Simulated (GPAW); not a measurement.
# Fe3Ge (Pm-3m) in GPAW: settings compared, part 2 of 2

GPAW 26.7.0. The steps go on from the part before.

## Step 4: Relaxation of cell and atoms, PBEsol+D4, collinear spin, ferromagnetic start

The input, run.py:

```python
from ase import Atoms
from ase.calculators.mixing import SumCalculator
from ase.filters import FrechetCellFilter
from ase.io import write
from ase.optimize import BFGS
from dftd4.ase import DFTD4
from gpaw import GPAW, PW, setup_paths

setup_paths.insert(0, '.')

atoms = Atoms(['Ge', 'Fe', 'Fe', 'Fe'],
              cell=[[3.66050052, 0.0, 0.0],
                    [0.0, 3.66050052, 0.0],
                    [0.0, 0.0, 3.66050052]],
              scaled_positions=[[0.0, 0.0, 0.0],
                                [0.5, 0.0, 0.5],
                                [0.5, 0.5, 0.0],
                                [0.0, 0.5, 0.5]],
              pbc=True)
atoms.set_initial_magnetic_moments([0.0, 3.0, 3.0, 3.0])

calc = GPAW(mode=PW(600),
            xc='PBEsol',
            kpts={'size': (7, 7, 7), 'gamma': True},
            occupations={'name': 'fermi-dirac', 'width': 0.05},
            nbands=30,
            convergence={'density': 1e-05, 'forces': 0.0001},
            maxiter=150,
            txt='gpaw.txt')
atoms.calc = SumCalculator([calc, DFTD4(method='pbesol')])
opt = BFGS(FrechetCellFilter(atoms), trajectory='relax.traj', logfile='-')
done = opt.run(fmax=0.02, steps=60)
calc.write('gs.gpw')
write('result.traj', atoms)
print('Converged:', done)
print('Cell:', atoms.cell.cellpar().round(4))
print('Volume:', round(atoms.get_volume(), 4))
print(atoms.get_scaled_positions().round(5))
```

Potentials or basis: PAW data sets generated in the run's folder for this functional, pw.

Run with:

```sh
> gpaw-setup -f PBEsol Fe Ge
> OMP_NUM_THREADS=1 python run.py
```

gpaw.txt:

```text
__  _  _
 | _ |_)|_||  |
 |__||  | ||/\| - 26.7.0

Input parameters:
  mode=PW(ecut=600.0),
  convergence={'density': 1e-05, 'forces': 0.0001},
  kpts=MonkhorstPack(size=(7, 7, 7), gamma=True),
  maxiter=150,
  nbands=30,
  occupations=Occupations(name='fermi-dirac', width=0.05),
  xc=XC(name='PBEsol')

Diagonalizing LCAO Hamiltonian
Converting LCAO to pw mode
   .--------.
  /|        |
 * |        |
 |Fe        |
 | .-Fe-----.
 |/    Fe  /
 Ge-------*

Atoms  # Å, Bohr magnetons
|   | symbol |        x |        y |        z |    initial magnetic moments |
|---|--------|----------|----------|----------|-----------------------------|
| 0 |     Ge | 0.000000 | 0.000000 | 0.000000 | ( 0.0000,  0.0000,  0.0000) |
| 1 |     Fe | 1.830250 | 0.000000 | 1.830250 | ( 0.0000,  0.0000,  3.0000) |
| 2 |     Fe | 1.830250 | 1.830250 | 0.000000 | ( 0.0000,  0.0000,  3.0000) |
| 3 |     Fe | 0.000000 | 1.830250 | 1.830250 | ( 0.0000,  0.0000,  3.0000) |

Unit cell  # Å
| periodic |        x |        y |        z |  lengths |    angles |
|----------|----------|----------|----------|----------|-----------|
|      yes | 3.660501 | 0.000000 | 0.000000 | 3.660501 | 90.000000 |
|      yes | 0.000000 | 3.660501 | 0.000000 | 3.660501 | 90.000000 |
|      yes | 0.000000 | 0.000000 | 3.660501 | 3.660501 | 90.000000 |

Number of symmetries: 48
Symmetry operations  # r_c * U_cc + t_c -> r_c
|    | kind |            matrix            |
|----|------|------------------------------|
|  0 |  E   |  1, 0, 0,  0, 1, 0,  0, 0, 1 |
|  1 |  σ   |  1, 0, 0,  0, 1, 0,  0, 0,-1 |
|  2 |  σ   |  1, 0, 0,  0, 0, 1,  0, 1, 0 |
|  3 |  C4  |  1, 0, 0,  0, 0, 1,  0,-1, 0 |
|  4 |  C4  |  1, 0, 0,  0, 0,-1,  0, 1, 0 |
|  5 |  σ   |  1, 0, 0,  0, 0,-1,  0,-1, 0 |
|  6 |  σ   |  1, 0, 0,  0,-1, 0,  0, 0, 1 |
|  7 |  C2  |  1, 0, 0,  0,-1, 0,  0, 0,-1 |
|  8 |  σ   |  0, 1, 0,  1, 0, 0,  0, 0, 1 |
|  9 |  C2  |  0, 1, 0,  1, 0, 0,  0, 0,-1 |
| 10 |  C3  |  0, 1, 0,  0, 0, 1,  1, 0, 0 |
| 11 |  S6  |  0, 1, 0,  0, 0, 1, -1, 0, 0 |
| 12 |  S6  |  0, 1, 0,  0, 0,-1,  1, 0, 0 |
| 13 |  C3  |  0, 1, 0,  0, 0,-1, -1, 0, 0 |
[... 256 lines left out ...]
        Fe
            Fe
             Fe
       Ge

Atoms  # Å, Bohr magnetons
|   | symbol |         x |         y |        z |    initial magnetic moments |
|---|--------|-----------|-----------|----------|-----------------------------|
| 0 |     Ge | -0.000000 | -0.000000 | 0.000000 | ( 0.0000,  0.0000, -0.0783) |
| 1 |     Fe |  1.823963 |  0.000000 | 1.823963 | ( 0.0000,  0.0000,  2.1596) |
| 2 |     Fe |  1.823963 |  1.823963 | 0.000000 | ( 0.0000,  0.0000,  2.1596) |
| 3 |     Fe | -0.000000 |  1.823963 | 1.823963 | ( 0.0000,  0.0000,  2.1596) |

Unit cell  # Å
| periodic |        x |         y |         z |  lengths |    angles |
|----------|----------|-----------|-----------|----------|-----------|
|      yes | 3.647925 |  0.000000 |  0.000000 | 3.647925 | 90.000000 |
|      yes | 0.000000 |  3.647925 | -0.000000 | 3.647925 | 90.000000 |
|      yes | 0.000000 | -0.000000 |  3.647925 | 3.647925 | 90.000000 |
[... 240 lines left out ...]
|         12 |         9.491 |     1.000 |        10.934 |     0.039 |
|         13 |         9.491 |     1.000 |        12.067 |     0.000 |
|         14 |         9.491 |     1.000 |        12.067 |     0.000 |
|         15 |        10.109 |     1.000 |        12.236 |     0.000 |
|         16 |        10.472 |     0.998 |        12.529 |     0.000 |
|         17 |        10.472 |     0.998 |        12.529 |     0.000 |
|         18 |        10.472 |     0.998 |        12.529 |     0.000 |
|         19 |        13.833 |     0.000 |        14.955 |     0.000 |
|         20 |        17.378 |     0.000 |        18.494 |     0.000 |
|         21 |        17.378 |     0.000 |        18.494 |     0.000 |
|        ... |               |           |               |           |
|         29 |        25.684 |     0.000 |        26.274 |     0.000 |

No gap
No difference between direct/indirect transitions

Stress tensor  # eV/Ang^3
|         x |         y |        z |
|-----------|-----------|----------|
|  0.051373 | -0.000000 | 0.000000 |
| -0.000000 |  0.051373 | 0.000000 |
|  0.000000 |  0.000000 | 0.051373 |

Forces  # eV/Ang
|        x |        y |       z |
|----------|----------|---------|
|  0.00000 |  0.00000 | 0.00000 |  # Ge   0
| -0.00000 |  0.00000 | 0.00000 |  # Fe   1
| -0.00000 |  0.00000 | 0.00000 |  # Fe   2
| -0.00000 | -0.00000 | 0.00000 |  # Fe   3

Interpolating wave functions to new cell

        Fe
            Fe
             Fe
       Ge

Atoms  # Å, Bohr magnetons
|   | symbol |         x |         y |         z |    initial magnetic moments |
|---|--------|-----------|-----------|-----------|-----------------------------|
| 0 |     Ge | -0.000000 |  0.000000 | -0.000000 | ( 0.0000,  0.0000, -0.0779) |
| 1 |     Fe |  1.785108 | -0.000000 |  1.785108 | ( 0.0000,  0.0000,  2.1453) |
| 2 |     Fe |  1.785108 |  1.785108 | -0.000000 | ( 0.0000,  0.0000,  2.1453) |
| 3 |     Fe |  0.000000 |  1.785108 |  1.785108 | ( 0.0000,  0.0000,  2.1453) |

Unit cell  # Å
| periodic |        x |         y |         z |  lengths |    angles |
|----------|----------|-----------|-----------|----------|-----------|
|      yes | 3.570216 | -0.000000 |  0.000000 | 3.570216 | 90.000000 |
|      yes | 0.000000 |  3.570216 | -0.000000 | 3.570216 | 90.000000 |
|      yes | 0.000000 | -0.000000 |  3.570216 | 3.570216 | 90.000000 |
[... 242 lines left out ...]
|         12 |        10.375 |     1.000 |        11.791 |     0.075 |
|         13 |        10.408 |     1.000 |        13.016 |     0.000 |
|         14 |        10.408 |     1.000 |        13.016 |     0.000 |
|         15 |        11.187 |     1.000 |        13.234 |     0.000 |
|         16 |        11.572 |     0.866 |        13.559 |     0.000 |
|         17 |        11.572 |     0.866 |        13.559 |     0.000 |
|         18 |        11.572 |     0.866 |        13.559 |     0.000 |
|         19 |        15.421 |     0.000 |        16.524 |     0.000 |
|         20 |        18.802 |     0.000 |        19.904 |     0.000 |
|         21 |        18.802 |     0.000 |        19.904 |     0.000 |
|        ... |               |           |               |           |
|         29 |        27.251 |     0.000 |        27.861 |     0.000 |

No gap
No difference between direct/indirect transitions

Stress tensor  # eV/Ang^3
|         x |         y |         z |
|-----------|-----------|-----------|
| -0.029313 |  0.000000 | -0.000000 |
|  0.000000 | -0.029313 | -0.000000 |
| -0.000000 | -0.000000 | -0.029313 |

Forces  # eV/Ang
|        x |        y |        z |
|----------|----------|----------|
| -0.00000 |  0.00000 | -0.00000 |  # Ge   0
|  0.00000 |  0.00000 |  0.00000 |  # Fe   1
|  0.00000 | -0.00000 |  0.00000 |  # Fe   2
|  0.00000 | -0.00000 | -0.00000 |  # Fe   3

Interpolating wave functions to new cell

        Fe
            Fe
             Fe
       Ge

Atoms  # Å, Bohr magnetons
|   | symbol |         x |         y |         z |    initial magnetic moments |
|---|--------|-----------|-----------|-----------|-----------------------------|
| 0 |     Ge | -0.000000 |  0.000000 | -0.000000 | ( 0.0000,  0.0000, -0.0728) |
| 1 |     Fe |  1.789782 | -0.000000 |  1.789782 | ( 0.0000,  0.0000,  2.0690) |
| 2 |     Fe |  1.789782 |  1.789782 | -0.000000 | ( 0.0000,  0.0000,  2.0690) |
| 3 |     Fe |  0.000000 |  1.789782 |  1.789782 | ( 0.0000,  0.0000,  2.0690) |

Unit cell  # Å
| periodic |        x |         y |         z |  lengths |    angles |
|----------|----------|-----------|-----------|----------|-----------|
|      yes | 3.579564 | -0.000000 |  0.000000 | 3.579564 | 90.000000 |
|      yes | 0.000000 |  3.579564 | -0.000000 | 3.579564 | 90.000000 |
|      yes | 0.000000 | -0.000000 |  3.579564 | 3.579564 | 90.000000 |
[... 240 lines left out ...]
|         12 |        10.264 |     1.000 |        11.685 |     0.068 |
|         13 |        10.280 |     1.000 |        12.899 |     0.000 |
|         14 |        10.280 |     1.000 |        12.899 |     0.000 |
|         15 |        11.053 |     1.000 |        13.111 |     0.000 |
|         16 |        11.435 |     0.916 |        13.432 |     0.000 |
|         17 |        11.435 |     0.916 |        13.432 |     0.000 |
|         18 |        11.435 |     0.916 |        13.432 |     0.000 |
|         19 |        15.223 |     0.000 |        16.328 |     0.000 |
|         20 |        18.625 |     0.000 |        19.729 |     0.000 |
|         21 |        18.625 |     0.000 |        19.729 |     0.000 |
|        ... |               |           |               |           |
|         29 |        27.056 |     0.000 |        27.664 |     0.000 |

No gap
No difference between direct/indirect transitions

Stress tensor  # eV/Ang^3
|         x |         y |         z |
|-----------|-----------|-----------|
| -0.018273 |  0.000000 | -0.000000 |
|  0.000000 | -0.018273 | -0.000000 |
| -0.000000 | -0.000000 | -0.018273 |

Forces  # eV/Ang
|        x |        y |        z |
|----------|----------|----------|
| -0.00000 |  0.00000 |  0.00000 |  # Ge   0
| -0.00000 |  0.00000 |  0.00000 |  # Fe   1
| -0.00000 |  0.00000 |  0.00000 |  # Fe   2
|  0.00000 | -0.00000 | -0.00000 |  # Fe   3

# Writing to gs.gpw (mode='')
```

It took 3 min on 1 thread of AMD EPYC 7R43 (Zen 3), shared host; peak memory 0.27 GiB.

What came out:

| Quantity | Value |
| --- | --- |
| Free energy | -35.4668 eV |
| Relaxed volume | 11.47 Å³/atom |
| Relaxed cell | a = 3.580 Å, b = 3.580 Å, c = 3.580 Å, α = 90.00°, β = 90.00°, γ = 90.00° |
| Space group after relaxing (to 0.05 Å) | Pm-3m (No. 221) |
| Energy gained by relaxing | 33.2 meV/atom |
| Ionic steps | 4 |
| Pressure after relaxing | -0.1 GPa |
| Band gap on the k mesh | none (metal or under the smearing width) |
| Net moment | 6.20 μB per cell |
| Site moments | Ge -0.07; Fe +2.08 μB |
| Dispersion energy per atom | -0.236 eV |

The path:
```tsv
step	energy change (eV)	largest force (eV/Å)	pressure (GPa)	volume (Å³)
1	0.0000	0.0000	-12.59	49.05
2	-0.0369	0.0000	-10.97	48.54
3	-0.1307	0.0000	1.62	45.51
4	-0.1329	0.0000	-0.11	45.87
```

Final structure:
```
Ge Fe
1.0
     3.57956    0.00000    0.00000
     0.00000    3.57956    0.00000
     0.00000    0.00000    3.57956
Ge Fe
1 3
Direct
  0.00000 0.00000 0.00000
  0.50000 0.00000 0.50000
  0.50000 0.50000 0.00000
  0.00000 0.50000 0.50000
```

Levels at points of the mesh, in eV from the Fermi level:
Spin up:
| k point | band 15 | band 16 | band 17 | band 18 | band 19 | band 20 |
| --- | --- | --- | --- | --- | --- | --- |
| (0.00, 0.00, 0.00) | -1.27 | -0.50 | -0.12 | -0.12 | -0.12 | 3.67 |
Spin down:
| k point | band 7 | band 8 | band 9 | band 10 | band 11 | band 12 | band 13 | band 14 | band 15 | band 16 |
| --- | --- | --- | --- | --- | --- | --- | --- | --- | --- | --- |
| (0.00, 0.00, 0.00) | -2.69 | -1.21 | -1.21 | -1.21 | 0.13 | 0.13 | 0.13 | 1.34 | 1.34 | 1.56 |

Caveat: each step starts from the last one's moments, so a moment once lost doesn't come back; the real-space grid changes only in steps as the cell moves; pairwise dispersion overbinds metals, which lowers pressure and volume.

## Step 5: Summary

```csv
level,gap on the mesh (eV),pressure (GPa),moment (μB),relaxed volume (Å³/atom)
PBEsol+D3(BJ),none,-0.1,6.17,11.35
PBEsol+D3(BJ)+ATM,none,-0.1,6.19,11.41
PBEsol+D4,none,-0.1,6.20,11.47
```

Alike in all rows: task relaxation of cell and atoms; potentials or basis PAW data sets generated in the run's folder for this functional, pw; spin collinear, ferromagnetic start; cell relaxed; k mesh 7 × 7 × 7; cutoff (eV) 600; smearing fermi-dirac 0.05 eV.

Caveats: each step starts from the last one's moments, so a moment once lost doesn't come back; the real-space grid changes only in steps as the cell moves; pairwise dispersion overbinds metals, which lowers pressure and volume.

Absolute energies hang on the potentials; compare differences alone.
